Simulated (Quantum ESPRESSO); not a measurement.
A calculation with Quantum ESPRESSO 7.5 of B2W (native input, structure typed inline):

The input pw.in:

```
&CONTROL
  calculation = 'scf'
  prefix = 'pwscf'
  outdir = './tmp'
  pseudo_dir = './pseudo'
  tprnfor = .true.
  tstress = .true.
  disk_io = 'low'
/
&SYSTEM
  ibrav = 0
  celldm(1) = 8
  nat = 3
  ntyp = 2
  ecutwfc = 56
  ecutrho = 448
  nbnd = 16
  occupations = 'smearing'
  smearing = 'fd'
  degauss = 0.00367493
/
&ELECTRONS
  conv_thr = 6d-10
  electron_maxstep = 120
  mixing_beta = 0.5
/
ATOMIC_SPECIES
W    183.8400 w_pbesol_v1.2.uspp.F.UPF
B     10.8100 b_pbesol_v1.4.uspp.F.UPF
CELL_PARAMETERS alat
  0.7133716120462   0.0000000000000   0.0000000000000
 -0.3566858060231   0.6177979383638   0.0000000000000
  0.0000000000000   0.0000000000000   0.7204580850136
ATOMIC_POSITIONS crystal
W      0.0000000000    0.0000000000    0.0000000000
B      0.6666666667    0.3333333333    0.5000000000
B      0.3333333333    0.6666666667    0.5000000000
K_POINTS automatic
10 10 9 0 0 0
```

File pp_density.in:

```
&INPUTPP
  prefix = 'pwscf'
  outdir = './tmp'
  filplot = 'density.dat'
  plot_num = 0
/
&PLOT
  nfile = 1
  filepp(1) = 'density.dat'
  iflag = 3
  output_format = 6
  fileout = 'density.cube'
/
```

The input pp_potential.in:

```
&INPUTPP
  prefix = 'pwscf'
  outdir = './tmp'
  filplot = 'potential.dat'
  plot_num = 11
/
&PLOT
  nfile = 1
  filepp(1) = 'potential.dat'
  iflag = 3
  output_format = 6
  fileout = 'potential.cube'
/
```

Potentials or basis: GBRV 1.5 PBEsol.

The run is started by

```console
$ OMP_NUM_THREADS=1 mpirun -n 2 pw.x -nk 2 -in pw.in > pw.out
$ OMP_NUM_THREADS=1 mpirun -n 1 pp.x -in pp_density.in > pp_density.out
$ OMP_NUM_THREADS=1 mpirun -n 1 pp.x -in pp_potential.in > pp_potential.out
```

Problem. Write the same calculation in another form: ASE script, Cartesian positions.

Solution. As run:

The input run.py:

```python
import numpy as np
from ase.calculators.espresso import Espresso, EspressoProfile
from ase.io import read

atoms = read('B2W.xyz')

input_data = {
    'control': {'calculation': 'scf', 'prefix': 'pwscf', 'outdir': './tmp', 'tprnfor': True, 'tstress': True, 'disk_io': 'nowf'},
    'system': {'ecutwfc': 56.0, 'ecutrho': 448.0, 'nbnd': 16, 'occupations': 'smearing', 'smearing': 'fd', 'degauss': 0.00367493},
    'electrons': {'conv_thr': 6e-10, 'electron_maxstep': 120, 'mixing_beta': 0.5},
}
pseudopotentials = {'B': 'b_pbesol_v1.4.uspp.F.UPF', 'W': 'w_pbesol_v1.2.uspp.F.UPF'}
profile = EspressoProfile(command='mpirun -n 2 pw.x -nk 2', pseudo_dir='pseudo')
dft = Espresso(profile=profile, input_data=input_data, pseudopotentials=pseudopotentials, kpts=(10, 10, 9), koffset=(0, 0, 0))
atoms.calc = dft

print(f'energy {atoms.get_potential_energy():.8f} eV')
print('forces (eV/A)')
print(np.round(atoms.get_forces(), 6))
print('stress (eV/A^3, Voigt)')
print(np.round(atoms.get_stress(), 8))
print(f'Fermi level {dft.get_fermi_level():.4f} eV')
```

B2W.xyz

```xyz
3
Lattice="3.0200000000 0.0000000000 0.0000000000 -1.5100000000 2.6153967194 0.0000000000 0.0000000000 0.0000000000 3.0500000000" Properties=species:S:1:pos:R:3 pbc="T T T"
W      0.0000000000      0.0000000000      0.0000000000
B      1.5100000002      0.8717989064      1.5250000000
B     -0.0000000002      1.7435978130      1.5250000000
```

Potentials or basis: GBRV 1.5 PBEsol.

Run with:

```sh
$ OMP_NUM_THREADS=1 python run.py
```

Both were run:

|  | native input, structure typed inline | ASE script, Cartesian positions |
| --- | --- | --- |
| Pressure | 30.5 GPa | 30.5 GPa |
| Band gap on the k mesh | none (metal or under the smearing width) | none (metal or under the smearing width) |

Keys that steer only the numerical path or the files written may differ.

Caveat: the pressure on the cell as given is tens of GPa.

Of two timed runs behind this (PBEsol single point; inputs of 3 atoms), the shorter took 14 s of wall time and the longer 16 s, on 2 MPI ranks of Arm Neoverse V1. The hosts were shared, so the times are rough.
